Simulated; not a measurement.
# CoO (P3m1): notebook

One crystal, CoO, is run at these levels: PBEsol; tasks: single point, equation of state.

All numbers are computed with an electronic-structure code; they aren't measurements. Logs are shortened: lines on timing, memory, paths and dates and some standing lists are left out, and cuts for length are marked.

### 1 The crystal as given

Symmetry: P6_3mc, No. 186, hexagonal system. Conventional cell: a = 3.198 Å, b = 3.198 Å, c = 5.229 Å, α = 90.00°, β = 90.00°, γ = 120.00°. Co (site symmetry 3m) has 4 O at 1.93 to 1.97 Å as nearest neighbours. O (site symmetry 3m) is surrounded by 4 Co at 1.93 to 1.97 Å.

Measurements of this composition are mostly on another form, of space group No. 225.

### 2 Single point, PBEsol, collinear spin, ferromagnetic start, 10.88 Å³/atom (volume scaled by 0.94)

Contents of input.yaml:

```yaml
crystal:
  lattice:
    - [3.1323693509, 0.0, 0.0]
    - [-1.5661846755, 2.712711432, 0.0]
    - [0.0, 0.0, 5.1219713984]
  atoms:
    - { symbol: Co, position: [0.3333333333, 0.6666666667, 0.50336241], spin: 2.0 }
    - { symbol: Co, position: [0.0, 0.0, 0.00347414], spin: 2.0 }
    - { symbol: O, position: [0.3333333333, 0.6666666667, 0.8715556] }
    - { symbol: O, position: [0.0, 0.0, 0.37160885] }
hamiltonian:
  xc: pbesol
  pseudopotentials: { kind: paw }
magnetization:
  spin_polarized: true
kpoints:
  mp_grid: { grid: [10, 10, 5] }
scf:
  occupations: { method: fermi_dirac, width: 0.05 }
output:
  forces: true
  stress: true
  eigenvalues: true
  write_density: true
  write_potential: true
  elf: true
  volumetric_format: npy
```

Potentials or basis: built-in PAW.

The run is started by

```sh
$ dft run input.yaml --threads 2 --pin off --max-ram 5632MiB --backend cpu --events-out ev --progress --plain --runs-dir out
```

The log of the run:

```text
Warning: RAYON_NUM_THREADS=2 ignored (pool sized by the plan → 2); use --threads N
Engine: dft, aarch64-unknown-linux-gnu
Pseudopotentials: kind: paw
Pseudopotential: Co, paw, valence charge 17, recommended cutoff 420 eV (normal), Co.paw
Pseudopotential: O, paw, valence charge 6, recommended cutoff 420 eV (normal), O.paw
Functional definition: PBEsol
  exchange = pbesol_x
  correlation = pbesol_c
Crystal: 4 atoms, lattice volume = 43.522 Å³
Basis set: ecut = 420 eV, 845 PW (Γ), exchange–correlation on 48×48×72 points (8 copies of the dense FFT grid, shifted against one another)
Bands: 30, of which v1, the nominal top of the filled ones, is band 23 counted from 1 (22 counted from 0)
Symmetry: 6 space group operations
Space group: P3m1 (ITA 156), of the structure as read, at distance tolerance 3.5e-5 Å
Magnetic group: BNS 156.49 (UNI 1279), of the structure as read, at distance tolerance 3.5e-5 Å
k-points: 58 of 500 (time reversal used)
Non-local potential: Co, projectors of the file, l = 0: 3, l = 1: 2, l = 2: 3, l = 3: 1
Non-local potential: O, projectors of the file, l = 0: 2, l = 1: 2, l = 2: 1
PAW form: soft (Blöchl's): semilocal exchange-correlation on the pseudo side does not see the compensation charge
PAW frozen core: Co, regenerated for the run's functional, and the local potential with it (the file was generated under x = pbe(κ = 0.804, μ = 0.2195149727645171), c = pbe(β = 0.06672455060314922))
PAW frozen core: O, regenerated for the run's functional, and the local potential with it (the file was generated under x = pbe(κ = 0.804, μ = 0.2195149727645171), c = pbe(β = 0.06672455060314922))
PAW one-centre angular grid: Co, 590 points (default); XC on 64 Gauss nodes
PAW one-centre angular grid: O, 110 points (default); XC on 64 Gauss nodes
Initial density: superposition of atomic densities (chi_scale 0.1, normalization cell, long waves kept (reshape's long-wave potential 0.00 eV rms))
Starting moments: Σ|m| = 4 μB on 2 of 4 sites
Initial wavefunctions: pseudopotential atomic-orbital guess
Functional: x = pbesol(κ = 0.804, μ = 0.12345679012345678), c = pbesol(β = 0.046)
SCF iter   1: F=—  HF=-11302.406644 eV  |F-HF|=—  |Δ(HF+E_count)|=         —  Δρ=8.60e-2 (↑8.60e-2 ↓8.57e-2)  dr2=8.91e0  dr2_m=2.02e-1  M=4.098 μB ∫|m|=4.098 μB  β_m=0.30  ethr=3.10e-3  ⟨swp⟩=5.7  Hψ=12616  notcnv=0
Mixer restart at iter 1: flushing history
preconditioner: auto → Kerker (q_TF=auto, 2.754 Å⁻¹)  [metal: Δε(μ)=0.005 eV  Ē_g=10.020 eV  σ=0.050 eV  W_gap=0.03  n_scr=22 (ndim 8)  ℏωp=30.8 eV  f_vac=0.000  D(μ)=5.66/eV (n_scr^D=96)]
spin=Collinear: Kerker preconditioning applied to the charge; magnetization (m = ρ↑ − ρ↓) channel mixes plain (no charge-response kernel on spin).
SCF iter   2: F=—  HF=-11304.100581 eV  |F-HF|=—  |Δ(HF+E_count)|=    1.69e0  Δρ=6.39e-2 (↑6.39e-2 ↓4.61e-2)  dr2=1.43e0  dr2_m=8.67e-1  M=4.906 μB ∫|m|=4.907 μB  β_m=0.39  ethr=3.10e-3  ⟨swp⟩=3.7  Hψ=8022  notcnv=0  defer=61
SCF iter   3: F=—  HF=-11304.753923 eV  |F-HF|=—  |Δ(HF+E_count)|=   6.53e-1  Δρ=3.58e-2 (↑3.58e-2 ↓3.26e-2)  dr2=5.11e-1  dr2_m=3.38e-1  M=5.050 μB ∫|m|=5.052 μB  β_m=0.63  ethr=3.10e-3  ⟨swp⟩=2.0  Hψ=5060  notcnv=0  defer=78
SCF iter   4: F=—  HF=-11304.941694 eV  |F-HF|=—  |Δ(HF+E_count)|=   1.88e-1  Δρ=9.01e-3 (↑6.86e-3 ↓9.01e-3)  dr2=4.76e-2  dr2_m=8.64e-3  M=5.235 μB ∫|m|=5.240 μB  β_m=0.81  ethr=1.11e-3  ⟨swp⟩=2.5  Hψ=5808  notcnv=0  defer=78
SCF iter   5: F=—  HF=-11304.956876 eV  |F-HF|=—  |Δ(HF+E_count)|=         —  Δρ=9.42e-3 (↑2.45e-3 ↓9.42e-3)  dr2=3.27e-2  dr2_m=7.44e-3  M=5.358 μB ∫|m|=5.366 μB  β_m=0.81  ethr=1.04e-4  ⟨swp⟩=2.2  Hψ=6593  notcnv=0  defer=98
Mixer restart at iter 5: flushing history
SCF iter   6: F=—  HF=-11304.961117 eV  |F-HF|=—  |Δ(HF+E_count)|=   4.24e-3  Δρ=6.69e-3 (↑6.69e-3 ↓3.13e-3)  dr2=1.62e-2  dr2_m=1.91e-3  M=5.379 μB ∫|m|=5.386 μB  β_m=0.71  ethr=7.10e-5  ⟨swp⟩=2.0  Hψ=6862  notcnv=0  defer=98
SCF iter   7: F=—  HF=-11304.955345 eV  |F-HF|=—  |Δ(HF+E_count)|=   5.77e-3  Δρ=2.03e-3 (↑7.99e-4 ↓2.03e-3)  dr2=2.07e-3  dr2_m=2.22e-4  M=5.368 μB ∫|m|=5.376 μB  β_m=0.71  ethr=3.52e-5  ⟨swp⟩=2.0  Hψ=7670  notcnv=0  defer=102
SCF iter   8: F=—  HF=-11304.955290 eV  |F-HF|=—  |Δ(HF+E_count)|=   5.48e-5  Δρ=7.69e-4 (↑5.06e-4 ↓7.69e-4)  dr2=4.55e-4  dr2_m=1.27e-5  M=5.366 μB ∫|m|=5.373 μB  β_m=0.67  ethr=4.50e-6  ⟨swp⟩=2.0  Hψ=6450  notcnv=0  defer=102
SCF iter   9: F=—  HF=-11304.955349 eV  |F-HF|=—  |Δ(HF+E_count)|=   5.94e-5  Δρ=6.54e-4 (↑2.80e-4 ↓6.54e-4)  dr2=2.66e-4  dr2_m=1.94e-5  M=5.363 μB ∫|m|=5.371 μB  β_m=0.68  ethr=9.89e-7  ⟨swp⟩=2.6  Hψ=5734  notcnv=0  defer=102
[... 11 lines left out ...]
SCF iter  20: F=—  HF=-11305.119280 eV  |F-HF|=—  |Δ(HF+E_count)|=   3.01e-5  Δρ=2.38e-4 (↑2.38e-4 ↓8.37e-5)  dr2=3.55e-5  dr2_m=7.32e-6  M=-0.005 μB ∫|m|=4.629 μB  β_m=0.97  ethr=9.71e-7  ⟨swp⟩=2.0  Hψ=4374  notcnv=0  defer=63
SCF iter  21: F=—  HF=-11305.119279 eV  |F-HF|=—  |Δ(HF+E_count)|=   4.94e-7  Δρ=9.77e-5 (↑9.77e-5 ↓9.53e-5)  dr2=1.38e-5  dr2_m=3.60e-7  M=-0.004 μB ∫|m|=4.629 μB  β_m=0.98  ethr=7.73e-8  ⟨swp⟩=1.9  Hψ=5503  notcnv=0  defer=58
SCF iter  22: F=—  HF=-11305.119278 eV  |F-HF|=—  |Δ(HF+E_count)|=   1.24e-6  Δρ=2.10e-5 (↑2.10e-5 ↓1.88e-5)  dr2=8.90e-7  dr2_m=1.64e-8  M=-0.003 μB ∫|m|=4.629 μB  β_m=0.99  ethr=3.00e-8  ⟨swp⟩=1.4  Hψ=3531  notcnv=0  defer=58
SCF iter  23: F=—  HF=-11305.119278 eV  |F-HF|=—  |Δ(HF+E_count)|=   9.24e-8  Δρ=1.87e-5 (↑8.98e-6 ↓1.87e-5)  dr2=2.45e-7  dr2_m=2.37e-8  M=-0.002 μB ∫|m|=4.629 μB  β_m=1.00  ethr=1.94e-9  ⟨swp⟩=2.4  Hψ=5357  notcnv=0  defer=58
SCF iter  24: F=—  HF=-11305.119278 eV  |F-HF|=—  |Δ(HF+E_count)|=   2.07e-8  Δρ=1.01e-5 (↑8.35e-6 ↓1.01e-5)  dr2=1.17e-7  dr2_m=9.61e-10  M=-0.002 μB ∫|m|=4.629 μB  β_m=0.84  ethr=5.33e-10  ⟨swp⟩=2.2  Hψ=4996  notcnv=0  defer=58
SCF iter  25: F=—  HF=-11305.119278 eV  |F-HF|=—  |Δ(HF+E_count)|=   1.76e-8  Δρ=3.91e-6 (↑2.82e-6 ↓3.91e-6)  dr2=1.71e-8  dr2_m=6.83e-10  M=-0.002 μB ∫|m|=4.629 μB  β_m=0.79  ethr=2.55e-10  ⟨swp⟩=2.2  Hψ=4799  notcnv=0  defer=58
SCF iter  26: F=-11305.119278 eV  HF=-11305.119278 eV  |F-HF|=1.30e-8  |Δ(HF+E_count)|=  7.06e-10  Δρ=4.13e-6 (↑2.73e-6 ↓4.13e-6)  dr2=1.53e-8  dr2_m=1.43e-9  M=-0.002 μB ∫|m|=4.629 μB  ethr=3.72e-11  ⟨swp⟩=7.7  Hψ=18883  notcnv=0
SCF 1 converged in 26 iterations: F = -11305.119278 eV  dr2 = 1.53e-8
WARN: the starting moments were not kept: 1 of 2 ended reversed and 1 kept their direction, counting a site from 0.1 μB. The largest reversed, site 1 (counted from 0, in the order of the report's site_moments_mub), started with +2.0 μB and closes at -1.9e0 μB in its sphere. The net magnetisation is 2.2e-3 μB in size, at most 0.1 of the 4 μB that the starting moments add up to as vectors. The SCF closed on another magnetic arrangement than the starting moments describe; that does not show which of the two is lower. To try another start: change the starting moments (crystal.atoms[].spin, magnetization.per_species, magnetization.initial_magnetization, or on a non-collinear deck that types none of these the spinor_matrix: blocks that start its atoms; where the total moment is fixed, keep their sum and leave initial_magnetization as it is; typed ones take the place of any that the run laid by itself, positive ones on a crystal's lanthanoids without a Hubbard term where scf.initial_density.shell_occupations: [] is typed); see also scf.mixing.spin_hold.
SCF converged after 26 iterations
Magnetization: -0.0022 μB (22.9989 up, 23.0011 down)
Absolute magnetization: 4.6287 μB (∫|ρ↑−ρ↓|, with the PAW one-centre terms)
Spin contamination: 2.1402 ħ² per cell (⟨S²⟩ above its minimum at these occupations)
Per-site moments (μB) at R_I (Å): [(1.942972508780011, 0.7779234326595834), (-1.9443094579890303, 0.7777998753435399), (-0.1411195124479077, 0.7779234326595834), (0.14060720942817392, 0.7777998753435399)]
Free energy (F): -11305.119278 eV
Harris-Foulkes:  -11305.119278 eV  (|F-HF|=1.30e-8)
Internal energy: -11305.078494 eV  (E = F + TS)
E sigma→0 (E₀):  -11305.098886 eV
Entropy (-TS):   -0.040783 eV (-10.196 meV/atom)
Fermi energy:    11.947800 eV
--- Per-component energies (eV) ---
  E_band       = -705.735354
  E_kinetic    = 1240.646299
  E_local      = -7618.538080  (includes V_loc(G=0)·N_el)
  E_nonlocal   = 1028.066672
  E_hartree    = 3141.749465
  E_xc         = -453.667304
  E_vxc        = -586.098569  (∫ρ·V_xc dr)
  E_paw        = -3275.891322  (= ΣΔE_a)
  E_vpaw       = -1053.313821  (= ΣTr[D̂ρ^β])
  E_aug_tail   = 0.004814  (compensation charges beyond the density's cutoff)
  E_ewald      = -5367.896453
  E_core_change = 0.447414  (= ΣΔE_core)
  E_smearing   = -0.040783  (= −TS)
  E_closure    = 0.000000  (closes the sum)
  Σ components = -11305.119278   (vs F -11305.119278, Δ=0.00e0)
--- Forces (eV/Å), atoms counted from 1 ---
  atom   1  Co    -0.00000000    -0.00000000     0.02508162
  atom   2  Co     0.00000000     0.00000000     0.02067855
  atom   3  O     -0.00000000     0.00000000    -0.02295566
  atom   4  O      0.00000000     0.00000000    -0.02279973
  max |Σ_I F_I| component: 4.79e-6 eV/Å
--- Stress (GPa, compression-positive) ---
       -4.231671       0.000000      -0.000000
       -0.000000      -4.231671       0.000000
       -0.000000       0.000000      -0.078087
  P = ⅓ Tr σ = -2.8471 GPa (-28.471 kbar)
--- Band table (eV; the first three rows and the last of 116) ---
  k-point 0 ↑: bands = ["-84.2524", "-81.7806", "-47.8714", "-47.5824", "-47.5824", "-45.3709", "-45.2088", "-45.2088", "-8.4983", "-7.7131", "4.4168", "5.6416", "5.6416", "5.6476", "6.4645", "6.4645", "9.6701", "9.6701", "10.2367", "10.9780", "10.9780", "12.0417", "12.0417", "12.1348", "13.5669", "13.9726", "13.9726", "17.6401", "19.3382", "25.9707"]
[... 3 lines left out ...]
```

Run time: 19 s. Hardware: 2 threads of Arm Neoverse V2, shared host; peak memory 0.41 GiB.

What came out:

```yaml
Free_energy: -11305.1193 eV
Pressure: -2.8 GPa
Largest_force: 0.025 eV/Å
Band_gap_on_the_k_mesh: none (metal or under the smearing width)
Net_moment: 0.00 μB per cell
Absolute_moment: 4.63 μB per cell
Site_moments: Co +1.94, -1.94; O -0.14, +0.14 μB
```

Caveat: the pressure holds a Pulay correction of +0.7 GPa for the finite cutoff; semilocal functionals often make such compounds metallic where correlation or magnetic order opens a gap, which also shifts bond lengths; the PAW data sets come from PBE, with cores solved anew for the run's functional, which leaves a small shift of forces and pressure; the starting moments weren't kept.

### 3 Single point, PBEsol, collinear spin, ferromagnetic start, 11.11 Å³/atom (volume scaled by 0.96)

Edit input.yaml of step 2 so:

```diff
@@ -2,5 +2,5 @@
   lattice:
-    - [3.1323693509, 0.0, 0.0]
-    - [-1.5661846755, 2.712711432, 0.0]
-    - [0.0, 0.0, 5.1219713984]
+    - [3.1544290168, 0.0, 0.0]
+    - [-1.5772145085, 2.731815663, 0.0]
+    - [0.0, 0.0, 5.158042808]
   atoms:
@@ -23,5 +23 @@
   eigenvalues: true
-  write_density: true
-  write_potential: true
-  elf: true
-  volumetric_format: npy
```

Potentials or basis: built-in PAW.

The run is started by

```sh
$ dft run input.yaml --threads 2 --pin off --max-ram 5632MiB --backend cpu --events-out ev --progress --plain --runs-dir out
```

Wall time 19 s (2 threads of Arm Neoverse V2, shared host); peak memory 0.42 GiB.

The run converged. Its results:

- Free energy: -11305.0950 eV
- Pressure: -5.4 GPa
- Largest force: 0.060 eV/Å
- Band gap on the k mesh: none (metal or under the smearing width)
- Net moment: 0.00 μB per cell
- Absolute moment: 4.76 μB per cell
- Site moments: Co +2.00, -2.00; O -0.15, +0.15 μB

Caveat: the pressure holds a Pulay correction of +0.7 GPa for the finite cutoff; semilocal functionals often make such compounds metallic where correlation or magnetic order opens a gap, which also shifts bond lengths; the PAW data sets come from PBE, with cores solved anew for the run's functional, which leaves a small shift of forces and pressure; the starting moments weren't kept.

### 4 Single point, PBEsol, collinear spin, ferromagnetic start, 11.34 Å³/atom (volume scaled by 0.98)

Edit input.yaml of step 3 so:

```diff
@@ -2,5 +2,5 @@
   lattice:
-    - [3.1544290168, 0.0, 0.0]
-    - [-1.5772145085, 2.731815663, 0.0]
-    - [0.0, 0.0, 5.158042808]
+    - [3.1761843872, 0.0, 0.0]
+    - [-1.5880921936, 2.7506563664, 0.0]
+    - [0.0, 0.0, 5.1936166411]
   atoms:
```

The run is started by

```sh
$ dft run input.yaml --threads 2 --pin off --max-ram 5632MiB --backend cpu --events-out ev --progress --plain --runs-dir out
```

It took 20 s on 2 threads of Arm Neoverse V2, shared host; peak memory 0.43 GiB.

The run converged. Its results:

| Quantity | Value |
| --- | --- |
| Free energy | -11305.0567 eV |
| Pressure | -7.8 GPa |
| Largest force | 0.086 eV/Å |
| Band gap on the k mesh | none (metal or under the smearing width) |
| Net moment | 0.00 μB per cell |
| Absolute moment | 4.87 μB per cell |
| Site moments | Co +2.05, -2.05; O -0.15, +0.15 μB |

Caveat: the pressure holds a Pulay correction of +0.7 GPa for the finite cutoff; semilocal functionals often make such compounds metallic where correlation or magnetic order opens a gap, which also shifts bond lengths; the PAW data sets come from PBE, with cores solved anew for the run's functional, which leaves a small shift of forces and pressure; the starting moments weren't kept.

### 5 Single point, PBEsol, collinear spin, ferromagnetic start, 11.58 Å³/atom

Edit input.yaml of step 4 so:

```diff
@@ -2,5 +2,5 @@
   lattice:
-    - [3.1761843872, 0.0, 0.0]
-    - [-1.5880921936, 2.7506563664, 0.0]
-    - [0.0, 0.0, 5.1936166411]
+    - [3.1976457435, 0.0, 0.0]
+    - [-1.5988228718, 2.7692424462, 0.0]
+    - [0.0, 0.0, 5.22870971]
   atoms:
```

The run is started by

```sh
$ dft run input.yaml --threads 2 --pin off --max-ram 5632MiB --backend cpu --events-out ev --progress --plain --runs-dir out
```

It took 19 s on 2 threads of Arm Neoverse V2, shared host; peak memory 0.43 GiB.

It converged, with:

* Free energy: -11305.0055 eV
* Pressure: -9.9 GPa
* Largest force: 0.101 eV/Å
* Band gap on the k mesh: none (metal or under the smearing width)
* Net moment: 0.00 μB per cell
* Absolute moment: 4.97 μB per cell
* Site moments: Co +2.09, -2.09; O -0.16, +0.16 μB

Caveat: the pressure holds a Pulay correction of +0.7 GPa for the finite cutoff; semilocal functionals often make such compounds metallic where correlation or magnetic order opens a gap, which also shifts bond lengths; the PAW data sets come from PBE, with cores solved anew for the run's functional, which leaves a small shift of forces and pressure; the starting moments weren't kept.

### 6 Single point, PBEsol, collinear spin, ferromagnetic start, 11.81 Å³/atom (volume scaled by 1.02)

Edit input.yaml of step 5 so:

```diff
@@ -2,5 +2,5 @@
   lattice:
-    - [3.1976457435, 0.0, 0.0]
-    - [-1.5988228718, 2.7692424462, 0.0]
-    - [0.0, 0.0, 5.22870971]
+    - [3.2188228225, 0.0, 0.0]
+    - [-1.6094114113, 2.7875823346, 0.0]
+    - [0.0, 0.0, 5.2633379358]
   atoms:
```

Potentials or basis: built-in PAW.

The run is started by

```sh
$ dft run input.yaml --threads 2 --pin off --max-ram 5632MiB --backend cpu --events-out ev --progress --plain --runs-dir out
```

Wall time 19 s (2 threads of Arm Neoverse V2, shared host); peak memory 0.43 GiB.

It converged, with:

```yaml
Free_energy: -11304.9426 eV
Pressure: -11.8 GPa
Largest_force: 0.109 eV/Å
Band_gap_on_the_k_mesh: none (metal or under the smearing width)
Net_moment: 0.00 μB per cell
Absolute_moment: 5.04 μB per cell
Site_moments: Co +2.12, -2.12; O -0.16, +0.16 μB
```

Caveat: the pressure holds a Pulay correction of +0.7 GPa for the finite cutoff; semilocal functionals often make such compounds metallic where correlation or magnetic order opens a gap, which also shifts bond lengths; the PAW data sets come from PBE, with cores solved anew for the run's functional, which leaves a small shift of forces and pressure; the starting moments weren't kept.

### 7 Single point, PBEsol, collinear spin, ferromagnetic start, 12.04 Å³/atom (volume scaled by 1.04)

Edit input.yaml of step 6 so:

```diff
@@ -2,5 +2,5 @@
   lattice:
-    - [3.2188228225, 0.0, 0.0]
-    - [-1.6094114113, 2.7875823346, 0.0]
-    - [0.0, 0.0, 5.2633379358]
+    - [3.2397248551, 0.0, 0.0]
+    - [-1.6198624276, 2.8056840258, 0.0]
+    - [0.0, 0.0, 5.2975164125]
   atoms:
@@ -23 +23,5 @@
   eigenvalues: true
+  write_density: true
+  write_potential: true
+  elf: true
+  volumetric_format: npy
```

The run is started by

```sh
$ dft run input.yaml --threads 2 --pin off --max-ram 5632MiB --backend cpu --events-out ev --progress --plain --runs-dir out
```

It took 22 s on 2 threads of Arm Neoverse V2, shared host; peak memory 0.43 GiB.

Results (log left out):

```yaml
Free_energy: -11304.8690 eV
Pressure: -13.6 GPa
Largest_force: 0.111 eV/Å
Net_moment: 0.00 μB per cell
Absolute_moment: 5.10 μB per cell
Site_moments: Co +2.15, -2.15; O -0.16, +0.16 μB
```

Caveat: the pressure holds a Pulay correction of +0.7 GPa for the finite cutoff; the PAW data sets come from PBE, with cores solved anew for the run's functional, which leaves a small shift of forces and pressure; the starting moments weren't kept.

### 8 Single point, PBEsol, collinear spin, ferromagnetic start, 12.27 Å³/atom (volume scaled by 1.06)

Edit input.yaml of step 7 so:

```diff
@@ -2,5 +2,5 @@
   lattice:
-    - [3.2397248551, 0.0, 0.0]
-    - [-1.6198624276, 2.8056840258, 0.0]
-    - [0.0, 0.0, 5.2975164125]
+    - [3.2603606016, 0.0, 0.0]
+    - [-1.6301803009, 2.8235551065, 0.0]
+    - [0.0, 0.0, 5.331259465]
   atoms:
@@ -23,5 +23 @@
   eigenvalues: true
-  write_density: true
-  write_potential: true
-  elf: true
-  volumetric_format: npy
```

The run is started by

```sh
$ dft run input.yaml --threads 2 --pin off --max-ram 5632MiB --backend cpu --events-out ev --progress --plain --runs-dir out
```

Wall time 20 s (2 threads of Arm Neoverse V2, shared host); peak memory 0.43 GiB.

It converged, with:

| Item | Value |
| --- | --- |
| Free energy | -11304.7861 eV |
| Pressure | -15.2 GPa |
| Largest force | 0.109 eV/Å |
| Band gap on the k mesh | none (metal or under the smearing width) |
| Net moment | 0.00 μB per cell |
| Absolute moment | 5.15 μB per cell |
| Site moments | Co +2.17, -2.17; O -0.16, +0.16 μB |

Caveat: the pressure holds a Pulay correction of +0.6 GPa for the finite cutoff; semilocal functionals often make such compounds metallic where correlation or magnetic order opens a gap, which also shifts bond lengths; the PAW data sets come from PBE, with cores solved anew for the run's functional, which leaves a small shift of forces and pressure; the starting moments weren't kept.

### 9 Equation of state, PBEsol, collinear spin, ferromagnetic start

Potentials or basis: built-in PAW.

This step only gathers the single runs of the series.

What came out:

| Item | Value |
| --- | --- |
| Equilibrium volume | 10.65 Å³/atom (rough: see the caveat) |
| Bulk modulus at fixed shape and positions | 138 GPa (rough) |

Energy against volume, from the lowest point:
| volume (Å³/atom) | energy (meV/atom) |
| --- | --- |
| 10.881 | 0.00 |
| 11.112 | 6.07 |
| 11.344 | 15.63 |
| 11.575 | 28.44 |
| 11.807 | 44.17 |
| 12.038 | 62.56 |
| 12.270 | 83.29 |

Caveat: the minimum lies near or beyond the end of the volumes run; the cell was scaled at fixed shape and fractional positions, which overstates the stiffness of a crystal with free parameters, most of all of layers and chains.
